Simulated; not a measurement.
# Silicon, diamond under LDA: how the Fermi-Dirac smearing moves the result

How small must the Fermi-Dirac smearing width be for energy and pressure to settle? The geometry was relaxed under LDA beforehand and stays fixed; 7 values are run, from 0.01 to 1.0 eV. Wanted are the values from which on the energy stays within 10 and 1 meV/atom, and the pressure within 0.5 GPa, of the narrowest run. Within the series other settings stay, but some runs also write fields, which adds to their time. Spin polarisation is left out.

Program: an electronic-structure code. Level of theory: DFT LDA, plane waves with PAW, scalar-relativistic. These are calculated values, not measurements.

1 further run of the same task is left out (set aside as unsound or not needed).

**Experimental background.**

Silicon, diamond-cubic phase (Si-I, Fd-3m): measured properties

Q: What are the lattice dimensions?
A: X-ray diffraction at room temperature on 99.999% pure silicon compressed in helium gives a zero-pressure volume of 20.021 ± 0.001 Å³ per atom from a Vinet fit [2]. A Birch–Murnaghan fit to the same data gives about 0.01 Å³ less [2], so the choice of equation outweighs the quoted error. EXAFS on a reference crystal gives a Si–Si distance of 2.355 ± 0.003 Å [8]. A static calculation omits zero-point expansion, which enlarges the volume by roughly 0.5%; thermal expansion up to room temperature adds much less.

Q: How stiff is the crystal?
A: Phonon imaging of an undoped [100] platelet at ambient conditions gives C₁₁ = 165.7, C₁₂ = 63.9 and C₄₄ = 79.5 GPa, from a fit that leaves out the undetected fast transverse mode [6]. At 7.75 GPa the constants are 196.9, 104 and 80 GPa [6]. The ambient set implies a bulk modulus near 98 GPa, the usual value. The Vinet fit gives 101.5 ± 0.3 GPa with a pressure derivative of 3.43 ± 0.05 [2]; this derivative is unusually low (about 4.2 is usual), and since the two parameters are correlated, they are best used together. For the third-order combination C₁₁₁ + 2C₁₁₂, phonon imaging gives −1860 GPa, beside −1854 and −1729 GPa quoted from earlier experiments [6].

Q: What is the band gap?
A: The indirect optical gap is 1.1230 ± 0.0023 eV at 293 K, measured by transmittance on a non-irradiated, high-resistivity phosphorus-doped crystal [1]. It is the intercept of a straight line fitted to the square root of the absorption coefficient between 1.2 and 1.3 eV [1], so it still contains phonon and exciton energies. Electron–phonon coupling places the gap below that of a static lattice: zero-point motion lowers it by roughly 0.06 eV, and warming to room temperature by roughly another 0.05 eV.

Q: What other spectroscopic values are there?
A: Second-derivative ellipsometry at room temperature places the E₁ and E₂ critical points at 3.4 and 4.3 eV; the silicon wafer lay under a suboxide layer, and the source assigns both features to the wafer [4]. The refractive index, derived from reflectance, is 3.476 ± 0.014 at 1543 nm and 3.441 ± 0.025 at 2140 nm [3]. At 2504 and 3011 nm it is 3.31 and 3.30, each ± 0.16 [3]; this apparent drop lies within the error and should not be read as dispersion. The Raman line of a silicon substrate beneath ReS₂ lies at 520.7 cm⁻¹ at room temperature [5]. In photoemission from clean p-type Si(100), the Si 2p level lies 98.90 ± 0.05 eV below the valence-band edge, which was found by linear extrapolation [7].

Q: Up to what pressure does this phase persist?
A: On compression in helium at room temperature, diffraction peaks of the β-tin and Imma phases appear at 13.1 GPa, alongside those of the diamond phase [2]. This is an onset on loading, and the equilibrium transition pressure may be lower.

Sources

[1] "Influence of radiation damage on the absorption of near-infrared light in silicon" (2019, arXiv:1905.03874)
[2] "Quasi-hydrostatic equation of state of silicon up to 1 megabar at ambient temperature" (2019, doi:10.1038/s41598-019-51931-1)
[3] "Tunable Optical Coherence Tomography in the Infrared Range Using Visible Photons" (2017, arXiv:1710.02343)
[4] "Investigation of physical and electrical properties of a suboxide layer at Si/Si-hexafluoride interface" (2024, doi:10.1038/s41598-024-63377-1)
[5] "Raman vibrational spectra of bulk to monolayer ReS2 with lower symmetry" (2015, arXiv:1502.02835)
[6] "Equation of State, Stability, Anisotropy and Nonlinear Elasticity of Diamond-Cubic (ZB) Silicon by Phonon Imaging at High Pressure" (2010, arXiv:1007.2730)
[7] "Effects of Annealing Ambient on the Characteristics of LaAlO3 Films Grown by Atomic Layer Deposition" (2017, doi:10.1186/s11671-017-1889-z)
[8] "High resolution scanning tunnelling microscopy and extended x-ray-absorption fine structure study of the (533) silicide structure on Cu(001)" (2013, arXiv:1308.2076)

This is context; the session makes no direct comparison.

## 1. The system as given

The structure is cubic, space group Fd-3m (No. 227). Conventional cell: a = 5.403 Å, b = 5.403 Å, c = 5.403 Å, α = 90.00°, β = 90.00°, γ = 90.00°. Si (site symmetry -43m) has 4 Si at 2.34 Å as nearest neighbours.

Structure file:

```
CELL_PARAMETERS angstrom
0.00000 2.70166 2.70166
2.70166 0.00000 2.70166
2.70166 2.70166 0.00000
ATOMIC_POSITIONS crystal
Si 0.50000 0.50000 0.50000
Si 0.75000 0.75000 0.75000
```

## 2. With a width of 0.01 eV

The run at 0.01 eV.

The input, input.yaml:

```yaml
crystal:
  lattice:
    - [0.0, 2.7016643793, 2.7016643793]
    - [2.7016643793, 0.0, 2.7016643793]
    - [2.7016643793, 2.7016643793, 0.0]
  atoms:
    - { symbol: Si, position: [0.5, 0.5, 0.5] }
    - { symbol: Si, position: [0.75, 0.75, 0.75] }
hamiltonian:
  xc: lda
  pseudopotentials:
    kind: paw
    paw:
      Si: "pseudopotentials/Si.paw"
basis:
  ecutwfc: 420
  fft_grid_basis: typed
kpoints:
  mp_grid: { grid: [10, 10, 10], shift: [0, 0, 0] }
magnetization:
  spin_polarized: false
scf:
  occupations: { method: fermi_dirac, width: 0.01 }
  lower_state_search: "off"
output:
  stress: true
```

On the command line:

```bash
dft run input.yaml --threads 2 --pin off --max-ram 5120MiB --backend cpu --events-out ev --progress --plain --runs-dir out
```

Output, cut to the lines that bear on the results:

```text
Warning: <dir> the record states the generating functional pbe (its physics header spells it `PBE`), which answers neither for hamiltonian.xc's functional nor for the lda family's — results may be inconsistent (PPs are generated against a specific XC)
Warning: RAYON_NUM_THREADS=2 ignored (pool sized by the plan → 2); use --threads N
[...]
Pseudopotentials: kind: paw
Pseudopotential: Si, paw, valence charge 4, recommended cutoff 420 eV (normal), <dir>
Functional definition: SPW92
[...]
Crystal: 2 atoms, lattice volume = 39.439 Å³
Basis set: ecut = 420 eV, 749 PW (Γ)
Bands: 8, of which v1, the nominal top of the filled ones, is band 4 counted from 1 (3 counted from 0)
Symmetry: 48 space group operations
Space group: Fd-3m (ITA 227), of the structure as read, at distance tolerance 3.4e-5 Å
k-points: 47 of 1000
[...]
SCF iter   1: F=—  HF=-1217.296615 eV  |F-HF|=—  |Δ(HF+E_count)|=         —  Δρ=4.22e-3  dr2=4.14e-3  ethr=1.77e-3  ⟨swp⟩=6.2  Hψ=3438  notcnv=0
[...]
SCF iter   6: F=-1217.295896 eV  HF=-1217.295896 eV  |F-HF|=6.37e-12  |Δ(HF+E_count)|=   5.04e-9  Δρ=3.16e-7  dr2=2.32e-11  ethr=1.98e-10  ⟨swp⟩=2.0  Hψ=1283  notcnv=0
[...]
SCF converged after 6 iterations
Free energy (F): -1217.295896 eV
[...]
E sigma→0 (E₀):  -1217.295896 eV
Fermi energy:    6.435092 eV
[...]
--- Stress (GPa, compression-positive) ---
       -0.070336       0.000000      -0.000000
        0.000000      -0.070336       0.000000
       -0.000000      -0.000000      -0.070336
  P = ⅓ Tr σ = -0.0703 GPa (-0.703 kbar)
```

Run time: 0.69 s. Hardware: 2 threads of Arm Neoverse V1, shared host; peak memory 0.27 GiB.

## 3. With a width of 0.03 eV

The run at 0.03 eV.

input.yaml, as its differences from that of step 2:

```diff
@@ -22,3 +22,3 @@
 scf:
-  occupations: { method: fermi_dirac, width: 0.01 }
+  occupations: { method: fermi_dirac, width: 0.03 }
   lower_state_search: "off"
```

On the command line:

```bash
dft run input.yaml --threads 2 --pin off --max-ram 5120MiB --backend cpu --events-out ev --progress --plain --runs-dir out
```

Output, cut to the lines that bear on the results:

```text
Warning: <dir> the record states the generating functional pbe (its physics header spells it `PBE`), which answers neither for hamiltonian.xc's functional nor for the lda family's — results may be inconsistent (PPs are generated against a specific XC)
Warning: RAYON_NUM_THREADS=2 ignored (pool sized by the plan → 2); use --threads N
[...]
[... 3 set-up lines as earlier in the session ...]
[...]
Crystal: 2 atoms, lattice volume = 39.439 Å³
Basis set: ecut = 420 eV, 749 PW (Γ)
Bands: 8, of which v1, the nominal top of the filled ones, is band 4 counted from 1 (3 counted from 0)
[... 2 set-up lines as earlier in the session ...]
k-points: 47 of 1000
[...]
SCF iter   1: F=—  HF=-1217.296634 eV  |F-HF|=—  |Δ(HF+E_count)|=         —  Δρ=4.22e-3  dr2=4.14e-3  ethr=1.77e-3  ⟨swp⟩=6.1  Hψ=3417  notcnv=0
[...]
SCF iter   6: F=-1217.295896 eV  HF=-1217.295896 eV  |F-HF|=6.14e-12  |Δ(HF+E_count)|=   4.94e-9  Δρ=3.01e-7  dr2=2.12e-11  ethr=2.03e-10  ⟨swp⟩=2.0  Hψ=1276  notcnv=0
[...]
SCF converged after 6 iterations
Free energy (F): -1217.295896 eV
[...]
E sigma→0 (E₀):  -1217.295895 eV
Entropy (-TS):   -0.000002 eV (-0.001 meV/atom)
Fermi energy:    6.428138 eV
[...]
--- Stress (GPa, compression-positive) ---
       -0.070366      -0.000000      -0.000000
       -0.000000      -0.070366      -0.000000
       -0.000000      -0.000000      -0.070366
  P = ⅓ Tr σ = -0.0704 GPa (-0.704 kbar)
```

Run time: 0.67 s. Hardware: 2 threads of Arm Neoverse V1, shared host; peak memory 0.27 GiB.

## 4. With a width of 0.1 eV

The run at 0.1 eV.

input.yaml, as its differences from that of step 3:

```diff
@@ -22,3 +22,3 @@
 scf:
-  occupations: { method: fermi_dirac, width: 0.03 }
+  occupations: { method: fermi_dirac, width: 0.1 }
   lower_state_search: "off"
```

On the command line:

```bash
dft run input.yaml --threads 2 --pin off --max-ram 5120MiB --backend cpu --events-out ev --progress --plain --runs-dir out
```

Output, cut to the lines that bear on the results:

```text
Warning: <dir> the record states the generating functional pbe (its physics header spells it `PBE`), which answers neither for hamiltonian.xc's functional nor for the lda family's — results may be inconsistent (PPs are generated against a specific XC)
Warning: RAYON_NUM_THREADS=2 ignored (pool sized by the plan → 2); use --threads N
[...]
[... 3 set-up lines as earlier in the session ...]
[...]
Crystal: 2 atoms, lattice volume = 39.439 Å³
Basis set: ecut = 420 eV, 749 PW (Γ)
Bands: 8, of which v1, the nominal top of the filled ones, is band 4 counted from 1 (3 counted from 0)
[... 2 set-up lines as earlier in the session ...]
k-points: 47 of 1000
[...]
SCF iter   1: F=—  HF=-1217.296999 eV  |F-HF|=—  |Δ(HF+E_count)|=         —  Δρ=4.23e-3  dr2=4.15e-3  ethr=1.77e-3  ⟨swp⟩=5.5  Hψ=3222  notcnv=0
[...]
SCF iter   6: F=-1217.296253 eV  HF=-1217.296253 eV  |F-HF|=2.73e-12  |Δ(HF+E_count)|=   6.00e-9  Δρ=2.58e-7  dr2=1.41e-11  ethr=2.37e-10  ⟨swp⟩=2.0  Hψ=1302  notcnv=0
[...]
SCF converged after 6 iterations
Free energy (F): -1217.296253 eV
[...]
E sigma→0 (E₀):  -1217.295479 eV
Entropy (-TS):   -0.001548 eV (-0.774 meV/atom)
Fermi energy:    6.419024 eV
[...]
--- Stress (GPa, compression-positive) ---
       -0.081644       0.000000       0.000000
        0.000000      -0.081644      -0.000000
        0.000000       0.000000      -0.081644
  P = ⅓ Tr σ = -0.0816 GPa (-0.816 kbar)
```

It took 0.66 s on 2 threads of Arm Neoverse V1, shared host; peak memory 0.27 GiB.

## 5. With a width of 0.2 eV

The run at 0.2 eV.

input.yaml, as its differences from that of step 4:

```diff
@@ -22,3 +22,3 @@
 scf:
-  occupations: { method: fermi_dirac, width: 0.1 }
+  occupations: { method: fermi_dirac, width: 0.2 }
   lower_state_search: "off"
@@ -26 +26,5 @@
   stress: true
+  write_density: true
+  write_potential: true
+  elf: true
+  volumetric_format: npy
```

On the command line:

```bash
dft run input.yaml --threads 2 --pin off --max-ram 5120MiB --backend cpu --events-out ev --progress --plain --runs-dir out
```

Output, cut to the lines that bear on the results:

```text
Warning: <dir> the record states the generating functional pbe (its physics header spells it `PBE`), which answers neither for hamiltonian.xc's functional nor for the lda family's — results may be inconsistent (PPs are generated against a specific XC)
Warning: RAYON_NUM_THREADS=2 ignored (pool sized by the plan → 2); use --threads N
[...]
[... 3 set-up lines as earlier in the session ...]
[...]
Crystal: 2 atoms, lattice volume = 39.439 Å³
Basis set: ecut = 420 eV, 749 PW (Γ)
Bands: 8, of which v1, the nominal top of the filled ones, is band 4 counted from 1 (3 counted from 0)
[... 2 set-up lines as earlier in the session ...]
k-points: 47 of 1000
[...]
SCF iter   1: F=—  HF=-1217.301686 eV  |F-HF|=—  |Δ(HF+E_count)|=         —  Δρ=4.34e-3  dr2=4.35e-3  ethr=1.77e-3  ⟨swp⟩=5.1  Hψ=3070  notcnv=0
[...]
SCF iter   6: F=-1217.301000 eV  HF=-1217.301000 eV  |F-HF|=8.41e-12  |Δ(HF+E_count)|=   5.74e-9  Δρ=1.94e-7  dr2=1.52e-11  ethr=2.50e-10  ⟨swp⟩=5.5  Hψ=2092  notcnv=0
[...]
SCF converged after 6 iterations
Free energy (F): -1217.301000 eV
[...]
E sigma→0 (E₀):  -1217.292094 eV
Entropy (-TS):   -0.017811 eV (-8.905 meV/atom)
Fermi energy:    6.409045 eV
[...]
--- Stress (GPa, compression-positive) ---
       -0.134497      -0.000000      -0.000000
       -0.000000      -0.134497       0.000000
        0.000000      -0.000000      -0.134497
  P = ⅓ Tr σ = -0.1345 GPa (-1.345 kbar)
--- Band table (eV; the first three rows and the last of 47) ---
  k-point 0: bands = ["-5.8627", "6.2046", "6.2046", "6.2046", "8.7400", "8.7400", "8.7400", "9.5587"]
[...]
```

Wall time 0.89 s (2 threads of Arm Neoverse V1, shared host); peak memory 0.27 GiB.

## 6. With a width of 0.3 eV

The run at 0.3 eV.

input.yaml, as its differences from that of step 5:

```diff
@@ -22,3 +22,3 @@
 scf:
-  occupations: { method: fermi_dirac, width: 0.2 }
+  occupations: { method: fermi_dirac, width: 0.3 }
   lower_state_search: "off"
@@ -26,5 +26 @@
   stress: true
-  write_density: true
-  write_potential: true
-  elf: true
-  volumetric_format: npy
```

On the command line:

```bash
dft run input.yaml --threads 2 --pin off --max-ram 5120MiB --backend cpu --events-out ev --progress --plain --runs-dir out
```

Output, cut to the lines that bear on the results:

```text
Warning: <dir> the record states the generating functional pbe (its physics header spells it `PBE`), which answers neither for hamiltonian.xc's functional nor for the lda family's — results may be inconsistent (PPs are generated against a specific XC)
Warning: RAYON_NUM_THREADS=2 ignored (pool sized by the plan → 2); use --threads N
band count auto-derived: 9 (N_el = 8.0; filled up to band 4; 8 by the electrons, moments and atoms)
[...]
[... 3 set-up lines as earlier in the session ...]
[...]
Crystal: 2 atoms, lattice volume = 39.439 Å³
Basis set: ecut = 420 eV, 749 PW (Γ)
Bands: 9, of which v1, the nominal top of the filled ones, is band 4 counted from 1 (3 counted from 0)
[... 2 set-up lines as earlier in the session ...]
k-points: 47 of 1000
[...]
SCF iter   1: F=—  HF=-1217.316926 eV  |F-HF|=—  |Δ(HF+E_count)|=         —  Δρ=4.58e-3  dr2=4.94e-3  ethr=1.77e-3  ⟨swp⟩=5.0  Hψ=3233  notcnv=0
[...]
SCF iter   6: F=-1217.316264 eV  HF=-1217.316264 eV  |F-HF|=1.52e-11  |Δ(HF+E_count)|=   7.15e-9  Δρ=6.20e-7  dr2=8.89e-11  ethr=4.87e-10  ⟨swp⟩=2.0  Hψ=1429  notcnv=0
[...]
SCF converged after 6 iterations
Free energy (F): -1217.316264 eV
[...]
E sigma→0 (E₀):  -1217.282019 eV
Entropy (-TS):   -0.068488 eV (-34.244 meV/atom)
Fermi energy:    6.400651 eV
[...]
--- Stress (GPa, compression-positive) ---
       -0.179100       0.000000      -0.000000
        0.000000      -0.179100       0.000000
       -0.000000       0.000000      -0.179100
  P = ⅓ Tr σ = -0.1791 GPa (-1.791 kbar)
```

Run time: 0.72 s. Hardware: 2 threads of Arm Neoverse V1, shared host; peak memory 0.27 GiB.

## 7. With a width of 0.6 eV

The run at 0.6 eV.

input.yaml, as its differences from that of step 6:

```diff
@@ -22,3 +22,3 @@
 scf:
-  occupations: { method: fermi_dirac, width: 0.3 }
+  occupations: { method: fermi_dirac, width: 0.6 }
   lower_state_search: "off"
```

On the command line:

```bash
dft run input.yaml --threads 2 --pin off --max-ram 5120MiB --backend cpu --events-out ev --progress --plain --runs-dir out
```

Output, cut to the lines that bear on the results:

```text
Warning: <dir> the record states the generating functional pbe (its physics header spells it `PBE`), which answers neither for hamiltonian.xc's functional nor for the lda family's — results may be inconsistent (PPs are generated against a specific XC)
Warning: RAYON_NUM_THREADS=2 ignored (pool sized by the plan → 2); use --threads N
band count auto-derived: 10 (N_el = 8.0; filled up to band 4; 8 by the electrons, moments and atoms)
[...]
[... 3 set-up lines as earlier in the session ...]
[...]
Crystal: 2 atoms, lattice volume = 39.439 Å³
Basis set: ecut = 420 eV, 749 PW (Γ)
Bands: 10, of which v1, the nominal top of the filled ones, is band 4 counted from 1 (3 counted from 0)
[... 2 set-up lines as earlier in the session ...]
k-points: 47 of 1000
[...]
SCF iter   1: F=—  HF=-1217.493789 eV  |F-HF|=—  |Δ(HF+E_count)|=         —  Δρ=6.20e-3  dr2=1.16e-2  ethr=1.77e-3  ⟨swp⟩=5.0  Hψ=3290  notcnv=0
[...]
SCF iter   6: F=-1217.491931 eV  HF=-1217.491931 eV  |F-HF|=4.50e-10  |Δ(HF+E_count)|=   2.13e-8  Δρ=1.30e-6  dr2=7.99e-10  ethr=1.25e-9  ⟨swp⟩=3.9  Hψ=1269  notcnv=0
[...]
SCF converged after 6 iterations
Free energy (F): -1217.491931 eV
[...]
E sigma→0 (E₀):  -1217.186231 eV
Entropy (-TS):   -0.611400 eV (-305.700 meV/atom)
Fermi energy:    6.370645 eV
[...]
--- Stress (GPa, compression-positive) ---
        0.236313       0.000000      -0.000000
        0.000000       0.236313      -0.000000
       -0.000000      -0.000000       0.236313
  P = ⅓ Tr σ = 0.2363 GPa (2.363 kbar)
```

It took 0.7 s on 2 threads of Arm Neoverse V1, shared host; peak memory 0.27 GiB.

## 8. With a width of 1.0 eV

The run at 1.0 eV.

input.yaml, as its differences from that of step 7:

```diff
@@ -22,3 +22,3 @@
 scf:
-  occupations: { method: fermi_dirac, width: 0.6 }
+  occupations: { method: fermi_dirac, width: 1.0 }
   lower_state_search: "off"
```

On the command line:

```bash
dft run input.yaml --threads 2 --pin off --max-ram 5120MiB --backend cpu --events-out ev --progress --plain --runs-dir out
```

Output, cut to the lines that bear on the results:

```text
Warning: <dir> the record states the generating functional pbe (its physics header spells it `PBE`), which answers neither for hamiltonian.xc's functional nor for the lda family's — results may be inconsistent (PPs are generated against a specific XC)
Warning: RAYON_NUM_THREADS=2 ignored (pool sized by the plan → 2); use --threads N
band count auto-derived: 12 (N_el = 8.0; filled up to band 4; 8 by the electrons, moments and atoms)
[...]
[... 3 set-up lines as earlier in the session ...]
[...]
Crystal: 2 atoms, lattice volume = 39.439 Å³
Basis set: ecut = 420 eV, 749 PW (Γ)
Bands: 12, of which v1, the nominal top of the filled ones, is band 4 counted from 1 (3 counted from 0)
[... 2 set-up lines as earlier in the session ...]
k-points: 47 of 1000
[...]
SCF iter   1: F=—  HF=-1218.187431 eV  |F-HF|=—  |Δ(HF+E_count)|=         —  Δρ=9.74e-3  dr2=3.57e-2  ethr=1.77e-3  ⟨swp⟩=5.0  Hψ=3692  notcnv=0
[...]
SCF iter   6: F=-1218.179235 eV  HF=-1218.179235 eV  |F-HF|=3.98e-10  |Δ(HF+E_count)|=   2.16e-9  Δρ=1.26e-6  dr2=7.14e-10  ethr=7.68e-10  ⟨swp⟩=2.7  Hψ=1772  notcnv=0
[...]
SCF converged after 6 iterations
Free energy (F): -1218.179235 eV
[...]
E sigma→0 (E₀):  -1216.959769 eV
Entropy (-TS):   -2.438931 eV (-1219.465 meV/atom)
Fermi energy:    6.300575 eV
[...]
--- Stress (GPa, compression-positive) ---
        2.493229       0.000000       0.000000
       -0.000000       2.493229       0.000000
        0.000000       0.000000       2.493229
  P = ⅓ Tr σ = 2.4932 GPa (24.932 kbar)
```

Wall time 0.79 s (2 threads of Arm Neoverse V1, shared host); peak memory 0.27 GiB.

## 9. All values side by side

Differences are taken from the run at 0.01 eV.

| smearing (eV) | F (meV/atom) | E(σ → 0) (meV/atom) | P (GPa) | SCF cycles | CPU time |
| --- | --- | --- | --- | --- | --- |
| 0.01 | 0.00 | 0.00 | -0.07 | 6 | 1.2 s |
| 0.03 | 0.00 | 0.00 | -0.07 | 6 | 1.2 s |
| 0.1 | -0.18 | 0.21 | -0.08 | 6 | 1.1 s |
| 0.2 | -2.55 | 1.90 | -0.13 | 6 | 1.6 s |
| 0.3 | -10.18 | 6.94 | -0.18 | 6 | 1.3 s |
| 0.6 | -98.02 | 54.83 | 0.24 | 6 | 1.2 s |
| 1.0 | -441.67 | 168.06 | 2.49 | 6 | 1.4 s |

## 10. Outcome

| quantity | value |
| --- | --- |
| E(σ → 0) stays within 10 meV/atom of 0.01 eV | up to 0.3 eV |
| E(σ → 0) stays within 1 meV/atom | up to 0.1 eV |
| pressure stays within 0.5 GPa | up to 0.6 eV |
| pressure at 0.01 eV | -0.07 GPa |

What this shows: At 1.0 eV the energy differs by +168.1 meV/atom and the pressure by +2.6 GPa. Over the range F shifts by -441.7 meV/atom, while E(σ → 0) shifts by +168.1. While the width stays far under the gap, it changes nothing.
